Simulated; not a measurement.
# InAs (F-43m): a series of runs

Aim: see how the results for InAs move with the level of theory and the settings. Levels: revPBE, r2SCAN. Tasks: band structure, single point, Wannier functions.

Program: an electronic-structure code. These are calculated values, not measurements. Logs are shortened: lines on timing, memory, paths and dates and some standing lists are left out, and cuts for length are marked.

**What was measured.**

From a printed reference work, data compilation, for a bulk crystal of InAs at 4.2 K: band gap 0.418 eV (direct).

How close the calculation comes is told below.

## Step 1: Starting point

The structure is cubic, space group F-43m (No. 216). The conventional cell has a = 6.036 Å, b = 6.036 Å, c = 6.036 Å, α = 90.00°, β = 90.00°, γ = 90.00°. In (site symmetry -43m) is surrounded by 4 As at 2.61 Å. Around As (site symmetry -43m) lie 4 In at 2.61 Å.

## Step 2: Band structure, revPBE, non-collinear spin, ferromagnetic start, spin-orbit coupling

File input.yaml:

```yaml
crystal:
  lattice:
    - [0.0, 3.018, 3.018]
    - [3.018, 0.0, 3.018]
    - [3.018, 3.018, 0.0]
  atoms:
    - { symbol: In, position: [0.0, 0.0, 0.0], spin: 0.5, spin_axis: [0.0, 0.0, 0.5] }
    - { symbol: As, position: [0.75, 0.75, 0.75] }
hamiltonian:
  xc: revpbe
  pseudopotentials: { kind: paw_fr }
magnetization:
  noncollinear: true
  spin_orbit: true
kpoints:
  mp_grid: { grid: [8, 8, 8] }
  band_path:
    path:
      - [[0.0, 0.0, 0.0], [0.5, 0.0, 0.5], [0.5, 0.25, 0.75], [0.375, 0.375, 0.75], [0.0, 0.0, 0.0], [0.5, 0.5, 0.5], [0.625, 0.25, 0.625], [0.5, 0.25, 0.75], [0.5, 0.5, 0.5], [0.375, 0.375, 0.75]]
      - [[0.625, 0.25, 0.625], [0.5, 0.0, 0.5]]
    npoints: 14
scf:
  occupations: { method: gaussian, width: 0.05 }
  n_extra_bands: 6
output:
  forces: true
  stress: true
  eigenvalues: true
  fatbands: false
```

Potentials or basis: built-in PAW.

Command:

```console
$ dft run input.yaml --threads 1 --pin off --max-ram 2560MiB --backend cpu --events-out ev --progress --plain --runs-dir out
```

Output:

```text
Warning: output.stress: scf.convergence.dr2_threshold = 1e-7 eV (the SCF's general default) is looser than the 2e-10 eV advised for a printed stress (1e-10 eV for each atom of the cell: 2). What an SCF threshold leaves in a stress goes as its square root, and in the free energy as the threshold itself, and one threshold admits the most on a small cell: of the crystals measured, under no hybrid functional and no lock of the moments, on runs that ended without the residual-converged pass, on stresses that held no estimate of that error, the worst erred by over 100 MPa in a component at 1e-7 eV an atom and by under 5 at 1e-10. Set scf.convergence.dr2_threshold to 2e-10 eV or tighter. The threshold is an SCF's pass mark: one that does not reach it within its budget of iterations ends unconverged, or closes short of it on a stop that the run arms, and scf.convergence.dr2_threshold's page says what that costs each kind of run
Warning: RAYON_NUM_THREADS=1 ignored (pool sized by the plan → 1); use --threads N
scf.n_extra_bands = 6 over 28 filled bands (N_el = 28.0): the run solves 34 bands
Engine: dft, x86_64-unknown-linux-gnu
Pseudopotentials: kind: paw_fr
Pseudopotential: In, paw_fr, valence charge 13, recommended cutoff 420 eV (normal), In.paw#standard-fr
Pseudopotential: As, paw_fr, valence charge 15, recommended cutoff 420 eV (normal), As.paw#standard-fr
Functional definition: revPBE
  parameter kappa = 1.245
  parameter beta = 0.06672455060314922
  exchange = pbe_x(kappa = kappa, mu = beta*pi^2/3)
  correlation = pbe_c(beta = beta)
Crystal: 2 atoms, lattice volume = 54.978 Å³
Basis set: ecut = 420 eV, 1067 PW (Γ), exchange–correlation on 60×60×60 points (8 copies of the dense FFT grid, shifted against one another)
Bands: 34, of which v1, the nominal top of the filled ones, is band 28 counted from 1 (27 counted from 0)
Symmetry: 4 space group operations + 4 with time reversal
Magnetic group: BNS 119.319 (UNI 979), of the structure as read, at distance tolerance 3.8e-5 Å
k-points: 87 of 512 (time reversal used)
Projection manifold: j_resolved (fully-relativistic pseudo-atomic orbitals)
Non-local potential: In, projectors of the file, l = 0: 2, l = 1: 4, l = 2: 4, l = 3: 4
Non-local potential: As, projectors of the file, l = 0: 2, l = 1: 4, l = 2: 6, l = 3: 2
PAW form: soft (Blöchl's): semilocal exchange-correlation on the pseudo side does not see the compensation charge
PAW frozen core: In, regenerated for the run's functional, and the local potential with it (the file was generated under x = pbe(κ = 0.804, μ = 0.2195149727645171), c = pbe(β = 0.06672455060314922))
PAW frozen core: As, regenerated for the run's functional, and the local potential with it (the file was generated under x = pbe(κ = 0.804, μ = 0.2195149727645171), c = pbe(β = 0.06672455060314922))
PAW one-centre angular grid: In, 590 points (default); XC on 64 Gauss nodes
PAW one-centre angular grid: As, 590 points (default); XC on 64 Gauss nodes
Initial density: superposition of atomic densities (chi_scale 0.1, normalization cell)
Starting moments: Σ|m| = 0.5 μB on 1 of 2 sites
Initial wavefunctions: pseudopotential atomic-orbital guess
Functional: x = revpbe(κ = 1.245, μ = 0.2195149727645171), c = pbe(β = 0.06672455060314922)
SCF iter   1: F=—  HF=-10466.817628 eV  |F-HF|=—  |Δ(HF+E_count)|=         —  Δρ=3.37e-2  dr2=9.32e-1  dr2_m=1.43e-1  ethr=3.10e-3  |M|=2.19e-3 ∫|m|=3.50e-2 μB  |m|>n=0.0e0 m-floor=0.0e0 τ_xc=0.0e0 mc-row=0.0e0  β_m=0.30  ⟨swp⟩=8.3  Hψ=15028  notcnv=0
preconditioner: auto → none  [insulator: Δε(μ)=0.109 eV  Ē_g=13.740 eV  σ=0.050 eV  W_gap=0.65  n_scr=14 (ndim 8)  ℏωp=21.2 eV  f_vac=0.006  D(μ)=0.07/eV (n_scr^D=0)  ε∞_Penn≈3.4]
SCF iter   2: F=—  HF=-10466.618970 eV  |F-HF|=—  |Δ(HF+E_count)|=   1.99e-1  Δρ=2.39e-2  dr2=2.04e-1  dr2_m=7.20e-2  ethr=3.10e-3  |M|=8.54e-4 ∫|m|=2.71e-2 μB  |m|>n=0.0e0 m-floor=0.0e0 τ_xc=2.0e-6 mc-row=0.0e0  β_m=0.30  ⟨swp⟩=2.0  Hψ=4180  notcnv=0  defer=171
preconditioner: auto → Kerker (q_TF=auto, 2.438 Å⁻¹)  [metal: Δε(μ)=0.009 eV  Ē_g=14.027 eV  σ=0.050 eV  W_gap=0.10  n_scr=14 (ndim 8)  ℏωp=21.2 eV  f_vac=0.026  D(μ)=0.09/eV (n_scr^D=0)]
spin=Noncollinear: Kerker preconditioning applied to the charge; magnetization (m_x, m_y, m_z) channels mix plain (no charge-response kernel on spin).
SCF iter   3: F=—  HF=-10466.613390 eV  |F-HF|=—  |Δ(HF+E_count)|=   5.58e-3  Δρ=1.69e-2  dr2=5.12e-2  dr2_m=3.59e-2  ethr=7.27e-4  |M|=5.05e-4 ∫|m|=2.15e-2 μB  |m|>n=0.0e0 m-floor=0.0e0 τ_xc=1.5e-6 mc-row=0.0e0  β_m=0.30  ⟨swp⟩=2.3  Hψ=3851  notcnv=0  defer=171
SCF iter   4: F=—  HF=-10466.619735 eV  |F-HF|=—  |Δ(HF+E_count)|=   6.34e-3  Δρ=1.19e-2  dr2=3.21e-3  dr2_m=1.78e-2  ethr=1.83e-4  |M|=2.97e-4 ∫|m|=1.66e-2 μB  |m|>n=0.0e0 m-floor=0.0e0 τ_xc=1.0e-6 mc-row=0.0e0  β_m=0.30  ⟨swp⟩=2.1  Hψ=5605  notcnv=0  defer=171
SCF iter   5: F=—  HF=-10466.620852 eV  |F-HF|=—  |Δ(HF+E_count)|=   1.12e-3  Δρ=8.40e-3  dr2=2.27e-3  dr2_m=8.90e-3  ethr=1.15e-5  |M|=1.49e-4 ∫|m|=1.30e-2 μB  |m|>n=0.0e0 m-floor=0.0e0 τ_xc=6.6e-7 mc-row=0.0e0  β_m=0.30  ⟨swp⟩=2.0  Hψ=4554  notcnv=0  defer=171
SCF iter   6: F=—  HF=-10466.624607 eV  |F-HF|=—  |Δ(HF+E_count)|=   3.76e-3  Δρ=5.93e-3  dr2=3.36e-4  dr2_m=4.44e-3  ethr=8.09e-6  |M|=6.12e-5 ∫|m|=1.01e-2 μB  |m|>n=0.0e0 m-floor=0.0e0 τ_xc=4.2e-7 mc-row=0.0e0  β_m=0.30  ⟨swp⟩=2.0  Hψ=5582  notcnv=0  defer=171
Mixer restart at iter 6: flushing history
spin-set hold released at iteration 6 (site moments contracting): the magnetisation degrees of freedom join the quasi-Newton model from the next iteration; the mixer history was flushed
SCF iter   7: F=—  HF=-10466.624124 eV  |F-HF|=—  |Δ(HF+E_count)|=   4.83e-4  Δρ=4.19e-3  dr2=3.31e-4  dr2_m=2.21e-3  ethr=1.20e-6  |M|=7.99e-6 ∫|m|=7.89e-3 μB  |m|>n=0.0e0 m-floor=0.0e0 τ_xc=2.7e-7 mc-row=0.0e0  β_m=0.53  ⟨swp⟩=2.0  Hψ=5233  notcnv=0  defer=171
SCF iter   8: F=—  HF=-10466.624556 eV  |F-HF|=—  |Δ(HF+E_count)|=   4.32e-4  Δρ=8.81e-4  dr2=1.01e-4  dr2_m=9.78e-5  ethr=1.18e-6  |M|=5.98e-5 ∫|m|=3.10e-3 μB  |m|>n=0.0e0 m-floor=0.0e0 τ_xc=4.1e-8 mc-row=0.0e0  β_m=0.61  ⟨swp⟩=2.0  Hψ=5221  notcnv=0  defer=171
SCF iter   9: F=—  HF=-10466.624657 eV  |F-HF|=—  |Δ(HF+E_count)|=   1.01e-4  Δρ=1.59e-4  dr2=2.97e-5  dr2_m=6.58e-7  ethr=3.62e-7  |M|=4.16e-5 ∫|m|=1.07e-3 μB  |m|>n=0.0e0 m-floor=0.0e0 τ_xc=5.7e-9 mc-row=0.0e0  β_m=0.81  ⟨swp⟩=2.0  Hψ=3459  notcnv=0  defer=171
SCF iter  10: F=—  HF=-10466.624717 eV  |F-HF|=—  |Δ(HF+E_count)|=   6.01e-5  Δρ=4.88e-5  dr2=2.81e-6  dr2_m=3.05e-8  ethr=1.06e-7  |M|=1.06e-5 ∫|m|=2.29e-4 μB  |m|>n=0.0e0 m-floor=0.0e0 τ_xc=5.2e-10 mc-row=0.0e0  β_m=0.90  ⟨swp⟩=2.0  Hψ=3616  notcnv=0  defer=171
SCF iter  11: F=—  HF=-10466.624721 eV  |F-HF|=—  |Δ(HF+E_count)|=   4.70e-6  Δρ=1.70e-5  dr2=2.47e-7  dr2_m=1.23e-8  ethr=1.00e-8  |M|=6.62e-6 ∫|m|=1.85e-4 μB  |m|>n=0.0e0 m-floor=0.0e0 τ_xc=2.1e-10 mc-row=0.0e0  β_m=0.95  ⟨swp⟩=2.0  Hψ=3485  notcnv=0  defer=171
SCF iter  12: F=—  HF=-10466.624722 eV  |F-HF|=—  |Δ(HF+E_count)|=   2.55e-7  Δρ=2.55e-6  dr2=2.60e-9  dr2_m=5.92e-10  ethr=3.57e-10  |M|=1.27e-6 ∫|m|=4.25e-5 μB  |m|>n=0.0e0 m-floor=0.0e0 τ_xc=2.9e-11 mc-row=0.0e0  β_m=0.92  ⟨swp⟩=10.4  Hψ=12813  notcnv=0
SCF iter  13: F=—  HF=-10466.624722 eV  |F-HF|=—  |Δ(HF+E_count)|=   1.46e-9  Δρ=7.50e-7  dr2=2.22e-10  dr2_m=7.08e-11  ethr=9.30e-12  |M|=4.46e-7 ∫|m|=1.52e-5 μB  |m|>n=0.0e0 m-floor=0.0e0 τ_xc=4.7e-12 mc-row=0.0e0  β_m=0.96  ⟨swp⟩=3.0  Hψ=8182  notcnv=0
SCF iter  14: F=-10466.624722 eV  HF=-10466.624722 eV  |F-HF|=5.82e-11  |Δ(HF+E_count)|=   1.28e-9  Δρ=1.46e-7  dr2=9.30e-12  dr2_m=1.66e-12  ethr=1.00e-12  |M|=8.15e-8 ∫|m|=2.79e-6 μB  |m|>n=0.0e0 m-floor=0.0e0 τ_xc=2.0e-14 mc-row=0.0e0  ⟨swp⟩=2.9  Hψ=5979  notcnv=0
WARN: the starting moments were not kept: the SCF closed with an absolute magnetisation of 2.7e-6 μB, where they sum to 0.5 μB in size (1 site). That is at most 0.1 of that sum. Measured as dr2_m measures the in/out step, that magnetisation stands 6.3e-13 eV from none, at or under the dr2_threshold of 1.0e-7 eV: it is no larger than a step whose dr2_m would equal this threshold. The system may hold no moment; this SCF shows only that its start led to no more than that. To try another start: raise the starting moments (crystal.atoms[].spin, magnetization.per_species, magnetization.initial_magnetization, or on a non-collinear deck that types none of these the spinor_matrix: blocks that start its atoms; where the total moment is fixed, keep their sum and leave initial_magnetization as it is; typed ones take the place of any that the run laid by itself, positive ones on a crystal's lanthanoids without a Hubbard term where scf.initial_density.shell_occupations: [] is typed) or, if the notice of its spin-set hold's release reads "site moments contracting" or "site moments show no strong build", lengthen the hold (scf.mixing.spin_hold: { on: { confirm: 4 } }). Each may lead to a state that holds a moment. A second SCF, from the converged charge density, with the starting moments and any scf.initial_density.shell_occupations laid on it anew, would have followed, and was not run: the deck does not ask for one (magnetization.retry_lost_moments is false, the default). To let it run, set magnetization.retry_lost_moments: true and run the deck again, where that key's refused combinations let it; where memory then withholds it, that run's warning says so.
SCF 1 converged in 14 iterations: F = -10466.624722 eV  dr2 = 9.30e-12
NSCF: frozen V_eff on 142 k-points
SCF converged after 14 iterations
Magnetization: |M| = 0.0000 μB,  M = (+0.0000, -0.0000, +0.0000) μB
Absolute magnetization: 0.0000 μB (∫|m|, with the PAW one-centre terms)
  site 0: m = (+0.0000, +0.0000, -0.0000) μB, |m| = 0.0000 μB  (R = 1.08 Å)
  site 1: m = (+0.0000, -0.0000, +0.0000) μB, |m| = 0.0000 μB  (R = 1.08 Å)
Free energy (F): -10466.624722 eV
Harris-Foulkes:  -10466.624722 eV  (|F-HF|=5.82e-11)
Internal energy: -10466.624612 eV  (E = F + TS)
E sigma→0 (E₀):  -10466.624667 eV
Entropy (-TS):   -0.000110 eV (-0.055 meV/atom)
Fermi energy:    8.113798 eV
--- Per-component energies (eV) ---
  E_band       = -307.193109
  E_kinetic    = 347.334007
  E_local      = -3266.851550  (includes V_loc(G=0)·N_el)
  E_nonlocal   = -304.117827
  E_hartree    = 1583.222273
  E_xc         = -295.214672
  E_vxc        = -178.565779  (∫ρ·V_xc dr)
  E_paw        = -6003.077543  (= ΣΔE_a)
  E_vpaw       = -71.436418  (= ΣTr[D̂ρ^β])
  E_aug_tail   = 0.000035  (compensation charges beyond the density's cutoff)
  E_ewald      = -2527.799418
  E_core_change = -0.119916  (= ΣΔE_core)
  E_smearing   = -0.000110  (= −TS)
  E_closure    = 0.000000  (closes the sum)
  Σ components = -10466.624722   (vs F -10466.624722, Δ=0.00e0)
--- Forces (eV/Å), atoms counted from 1 ---
  atom   1  In    -0.00000000     0.00000000     0.00000000
  atom   2  As     0.00000000     0.00000000     0.00000000
  max |Σ_I F_I| component: 1.01e-16 eV/Å
--- Stress (GPa, compression-positive) ---
        5.501501       0.000000       0.000000
        0.000000       5.501501       0.000000
        0.000000       0.000000       5.501501
  P = ⅓ Tr σ = 5.5015 GPa (55.015 kbar)
--- Band table (eV; the first three rows and the last of 87) ---
  k-point 0: bands = ["-27.3678", "-27.3678", "-27.3678", "-27.3678", "-26.6446", "-26.6446", "-26.6395", "-26.6395", "-26.6395", "-26.6395", "-6.8630", "-6.8630", "-6.8630", "-6.8630", "-6.0724", "-6.0724", "-5.9850", "-5.9850", "-5.9850", "-5.9850", "-3.8642", "-3.8642", "7.7687", "7.7687", "7.9292", "7.9292", "8.1138", "8.1138", "8.1138", "8.1138", "11.6351", "11.6351", "12.1015", "12.1015"]
  k-point 1: bands = ["-27.3679", "-27.3678", "-27.3678", "-27.3678", "-26.6445", "-26.6445", "-26.6396", "-26.6396", "-26.6395", "-26.6395", "-6.8668", "-6.8668", "-6.8652", "-6.8580", "-6.0763", "-6.0763", "-5.9927", "-5.9927", "-5.9846", "-5.9759", "-3.7008", "-3.7008", "6.1556", "6.1556", "7.6877", "7.6877", "7.9185", "7.9283", "9.1807", "9.1807", "11.9477", "11.9477", "12.2547", "12.2547"]
  k-point 2: bands = ["-27.3679", "-27.3678", "-27.3678", "-27.3678", "-26.6445", "-26.6445", "-26.6396", "-26.6396", "-26.6395", "-26.6393", "-6.8770", "-6.8770", "-6.8637", "-6.8536", "-6.0845", "-6.0845", "-6.0078", "-6.0078", "-5.9746", "-5.9623", "-3.2542", "-3.2542", "4.3317", "4.3317", "7.3034", "7.3034", "7.5409", "7.5530", "9.3286", "9.3286", "12.5228", "12.5228", "12.7964", "12.7993"]
  k-point 86: bands = ["-27.3678", "-27.3677", "-27.3677", "-27.3675", "-26.6443", "-26.6443", "-26.6395", "-26.6393", "-26.6393", "-26.6393", "-6.9562", "-6.8861", "-6.8300", "-6.8180", "-6.1915", "-6.0376", "-6.0036", "-5.9867", "-5.9606", "-5.9546", "-1.7848", "-1.7802", "2.2955", "2.3534", "4.9997", "5.0677", "5.0993", "5.1983", "12.1706", "12.3440", "12.3651", "12.3928", "12.9408", "13.1983"]
```

It took 54 s on 1 thread of AMD EPYC 9B14 (Zen 4), shared host; peak memory 0.71 GiB.

What came out:

| Item | Value |
| --- | --- |
| Free energy | -10466.6247 eV |
| Pressure | 5.5 GPa |
| Band gap along the path | none (metal or under the smearing width) |
| Net moment | 0.00 μB per cell |
| Absolute moment | 0.00 μB per cell |

Levels at the corners of the path, in eV from the Fermi level:
| point | band 25 | band 26 | band 27 | band 28 | band 29 | band 30 | band 31 | band 32 |
| --- | --- | --- | --- | --- | --- | --- | --- | --- |
| Γ | -0.18 | -0.18 | 0.00 | 0.00 | 0.00 | 0.00 | 3.52 | 3.52 |
| X | -2.45 | -2.45 | -2.44 | -2.44 | 1.52 | 1.52 | 2.02 | 2.02 |
| W | -3.11 | -3.05 | -3.01 | -2.92 | 4.06 | 4.23 | 4.25 | 4.28 |
| K | -3.39 | -3.38 | -2.07 | -2.06 | 2.07 | 2.07 | 4.20 | 4.25 |
| Γ | -0.18 | -0.18 | 0.00 | 0.00 | 0.00 | 0.00 | 3.52 | 3.52 |
| L | -1.23 | -1.23 | -0.98 | -0.98 | 0.93 | 0.93 | 4.52 | 4.52 |
| U | -3.39 | -3.38 | -2.07 | -2.06 | 2.07 | 2.07 | 4.20 | 4.25 |
| W | -3.11 | -3.05 | -3.01 | -2.92 | 4.06 | 4.23 | 4.25 | 4.28 |
| L | -1.23 | -1.23 | -0.98 | -0.98 | 0.93 | 0.93 | 4.52 | 4.52 |
| K | -3.39 | -3.38 | -2.07 | -2.06 | 2.07 | 2.07 | 4.20 | 4.25 |
| U | -3.39 | -3.38 | -2.07 | -2.06 | 2.07 | 2.07 | 4.20 | 4.25 |
| X | -2.45 | -2.45 | -2.44 | -2.44 | 1.52 | 1.52 | 2.02 | 2.02 |

Moments on the atoms (μB; x, y, z):
```
In  0.00 0.00 0.00
As  0.00 0.00 0.00
```

Caveat: the PAW data sets come from PBE, with cores solved anew for the run's functional, which leaves a small shift of forces and pressure; this crystal is a semiconductor, whose small gap the functional closes, so the metal is an error of the method; the starting moments weren't kept; the thresholds are loose for stress.

[end of part 1 of 2]
